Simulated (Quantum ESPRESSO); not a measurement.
Here is a Quantum ESPRESSO 7.5 calculation.

Contents of pw.in:

```
&CONTROL
  calculation = 'scf'
  prefix = 'pwscf'
  outdir = './tmp'
  pseudo_dir = './pseudo'
  tprnfor = .true.
  tstress = .true.
  disk_io = 'low'
/
&SYSTEM
  ibrav = 0
  celldm(1) = 8
  nat = 8
  ntyp = 2
  ecutwfc = 68
  ecutrho = 544
  nbnd = 52
  occupations = 'smearing'
  smearing = 'fd'
  degauss = 0.00367493
/
&ELECTRONS
  conv_thr = 1.6d-09
  electron_maxstep = 120
  mixing_beta = 0.5
/
ATOMIC_SPECIES
Sn   118.7100 sn_pbesol_v1.4.uspp.F.UPF
S     32.0600 s_pbesol_v1.4.uspp.F.UPF
CELL_PARAMETERS alat
  2.6456165744761   0.0000000000000   0.0000000000000
  0.0000000000000   0.9417922573604   0.0000000000000
  0.0000000000000   0.0000000000000   1.0237591280160
ATOMIC_POSITIONS crystal
Sn     0.8806000000    0.7500000000    0.8802000000
Sn     0.6194000000    0.2500000000    0.3802000000
Sn     0.3806000000    0.7500000000    0.6198000000
Sn     0.1194000000    0.2500000000    0.1198000000
S      0.1492000000    0.7500000000    0.5207000000
S      0.3508000000    0.2500000000    0.0207000000
S      0.6492000000    0.7500000000    0.9793000000
S      0.8508000000    0.2500000000    0.4793000000
K_POINTS automatic
3 7 6 0 0 0
```

The input bands.in:

```
&CONTROL
  calculation = 'bands'
  prefix = 'pwscf'
  outdir = './tmp'
  pseudo_dir = './pseudo'
  disk_io = 'low'
  verbosity = 'high'
/
&SYSTEM
  ibrav = 0
  celldm(1) = 8
  nat = 8
  ntyp = 2
  ecutwfc = 68
  ecutrho = 544
  nbnd = 52
  occupations = 'smearing'
  smearing = 'fd'
  degauss = 0.00367493
/
&ELECTRONS
  conv_thr = 1d-08
  electron_maxstep = 120
  mixing_beta = 0.5
  diago_full_acc = .true.
  startingwfc = 'random'
/
ATOMIC_SPECIES
Sn   118.7100 sn_pbesol_v1.4.uspp.F.UPF
S     32.0600 s_pbesol_v1.4.uspp.F.UPF
CELL_PARAMETERS alat
  2.6456165744761   0.0000000000000   0.0000000000000
  0.0000000000000   0.9417922573604   0.0000000000000
  0.0000000000000   0.0000000000000   1.0237591280160
ATOMIC_POSITIONS crystal
Sn     0.8806000000    0.7500000000    0.8802000000
Sn     0.6194000000    0.2500000000    0.3802000000
Sn     0.3806000000    0.7500000000    0.6198000000
Sn     0.1194000000    0.2500000000    0.1198000000
S      0.1492000000    0.7500000000    0.5207000000
S      0.3508000000    0.2500000000    0.0207000000
S      0.6492000000    0.7500000000    0.9793000000
S      0.8508000000    0.2500000000    0.4793000000
K_POINTS crystal
60
 0.0000000000  0.0000000000  0.0000000000 1
 0.0000000000  0.0833333333  0.0000000000 1
 0.0000000000  0.1666666667  0.0000000000 1
 0.0000000000  0.2500000000  0.0000000000 1
 0.0000000000  0.3333333333  0.0000000000 1
 0.0000000000  0.4166666667  0.0000000000 1
 0.0000000000  0.5000000000  0.0000000000 1
 0.0000000000  0.5000000000  0.1000000000 1
 0.0000000000  0.5000000000  0.2000000000 1
 0.0000000000  0.5000000000  0.3000000000 1
 0.0000000000  0.5000000000  0.4000000000 1
 0.0000000000  0.5000000000  0.5000000000 1
 0.0000000000  0.4166666667  0.5000000000 1
 0.0000000000  0.3333333333  0.5000000000 1
 0.0000000000  0.2500000000  0.5000000000 1
 0.0000000000  0.1666666667  0.5000000000 1
 0.0000000000  0.0833333333  0.5000000000 1
 0.0000000000  0.0000000000  0.5000000000 1
 0.0000000000  0.0000000000  0.4000000000 1
 0.0000000000  0.0000000000  0.3000000000 1
 0.0000000000  0.0000000000  0.2000000000 1
 0.0000000000  0.0000000000  0.1000000000 1
 0.0000000000  0.0000000000  0.0000000000 1
 0.2500000000  0.0000000000  0.0000000000 1
 0.5000000000  0.0000000000  0.0000000000 1
 0.5000000000  0.0833333333  0.0000000000 1
 0.5000000000  0.1666666667  0.0000000000 1
 0.5000000000  0.2500000000  0.0000000000 1
 0.5000000000  0.3333333333  0.0000000000 1
 0.5000000000  0.4166666667  0.0000000000 1
 0.5000000000  0.5000000000  0.0000000000 1
 0.5000000000  0.5000000000  0.0833333333 1
 0.5000000000  0.5000000000  0.1666666667 1
 0.5000000000  0.5000000000  0.2500000000 1
 0.5000000000  0.5000000000  0.3333333333 1
 0.5000000000  0.5000000000  0.4166666667 1
 0.5000000000  0.5000000000  0.5000000000 1
 0.5000000000  0.4285714286  0.5000000000 1
 0.5000000000  0.3571428571  0.5000000000 1
 0.5000000000  0.2857142857  0.5000000000 1
 0.5000000000  0.2142857143  0.5000000000 1
 0.5000000000  0.1428571429  0.5000000000 1
 0.5000000000  0.0714285714  0.5000000000 1
 0.5000000000  0.0000000000  0.5000000000 1
 0.5000000000  0.0000000000  0.4285714286 1
 0.5000000000  0.0000000000  0.3571428571 1
 0.5000000000  0.0000000000  0.2857142857 1
 0.5000000000  0.0000000000  0.2142857143 1
 0.5000000000  0.0000000000  0.1428571429 1
 0.5000000000  0.0000000000  0.0714285714 1
 0.5000000000  0.0000000000  0.0000000000 1
 0.0000000000  0.0000000000  0.5000000000 1
 0.2500000000  0.0000000000  0.5000000000 1
 0.5000000000  0.0000000000  0.5000000000 1
 0.5000000000  0.5000000000  0.0000000000 1
 0.2500000000  0.5000000000  0.0000000000 1
 0.0000000000  0.5000000000  0.0000000000 1
 0.0000000000  0.5000000000  0.5000000000 1
 0.2500000000  0.5000000000  0.5000000000 1
 0.5000000000  0.5000000000  0.5000000000 1
```

Potentials or basis: GBRV 1.5 PBEsol.

Command:

```console
$ OMP_NUM_THREADS=1 mpirun -n 2 pw.x -nk 2 -in pw.in > pw.out
$ OMP_NUM_THREADS=1 mpirun -n 2 pw.x -nk 2 -in bands.in > bands.out
```

(1) What does it give for the pressure?

(2) What does it give for the largest force?

(3) Predict the band gap on the k mesh.

Answers

(1) -0.9 GPa.

(2) 0.071 eV/Å.

(3) 0.90 eV, indirect (least direct gap 0.94 eV).

Caveat: some levels on the path didn't converge; spin-orbit coupling is left out, which moves the levels of the heavy elements; the mesh misses the band edges, which the band path finds closer together.

**What was measured.**

From “Linear dichroism of the optical properties of SnS and SnSe van der Waals crystals”, 2024, arxiv:2409.17412, for a bulk crystal of SnS at 300 K: band gap 1.09 eV (indirect).

Against the measured gap of SnS, 1.09 eV (indirect; 300 K; “Linear dichroism of the optical properties of SnS and SnSe van der Waals crystals”, 2024, arxiv:2409.17412), the calculated 0.79 eV is off by -0.30 eV. 2 values of this kind are on record (1.09 to 1.16 eV); this one was drawn at random. Spin-orbit coupling on Sn is left out. The value is that of PBEsol, without temperature or zero-point motion. Semilocal functionals fall short of measured gaps as a rule.

The PBEsol band structure behind this (8 atoms in its input) took 11 min of wall time on 2 MPI ranks of Intel Xeon 6975P-C (Granite Rapids). The host was shared with other jobs, which can slow a run.
